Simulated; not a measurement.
**CuI under changes of volume**

One of the cells (23.445 Å³/atom); the others are scaled copies at fixed shape and fractional positions:

```
CELL_PARAMETERS angstrom
0.00000 2.86209 2.86209
2.86209 0.00000 2.86209
2.86209 2.86209 0.00000
ATOMIC_POSITIONS crystal
I 0.50000 0.50000 0.50000
Cu 0.00000 0.00000 0.00000
```

Measurements of this composition are mostly on another form, of space group No. 216.

- Program: an electronic-structure code
- Functional: PBE
- Potentials or basis: built-in PAW
- Cutoff: 420 eV (not typed: the program's choice for these potentials)
- k mesh: 8 × 8 × 8
- Occupations: fermi-dirac, width 0.05 eV
- Spin: no spin polarisation

```tsv
volume (Å³/atom)	energy over the lowest point (meV/atom)	pressure (GPa)
22.038	?	?
22.507	8.30	2.5
22.976	2.59	1.4
23.445	0.00	0.4
23.914	0.16	-0.5
24.383	2.80	-1.3
24.852	7.61	-2.0
```

Q: What does the run at 22.038 Å³/atom give?

A: Energy over the lowest point 17.50 meV/atom; pressure 3.7 GPa.

Worked out: A Birch-Murnaghan fit of order 3 (a polynomial in V^(-2/3)) to the other rows has its minimum at 23.65 Å³/atom with B0 = V·E''(V) = 45 GPa and B' = 4.9. It gives 17.51 meV/atom at 22.038 Å³/atom, against the run's 17.50, and -dE/dV = 3.8 GPa, against 3.7.

Energies are extrapolated to zero smearing.

Caveats: the run has no spin polarisation.

Cost: 7 timed runs behind this (PBE single point; inputs of 2 atoms) needed 0.99 to 1.4 s of wall time each (median 1.2 s), on 2 threads of Arm Neoverse V1. Launch command: `dft run input.yaml --threads 2 --pin off --max-ram 5120MiB --backend cpu --events-out ev --progress --plain --runs-dir out`. The hosts were shared with other jobs. The program was a development build.
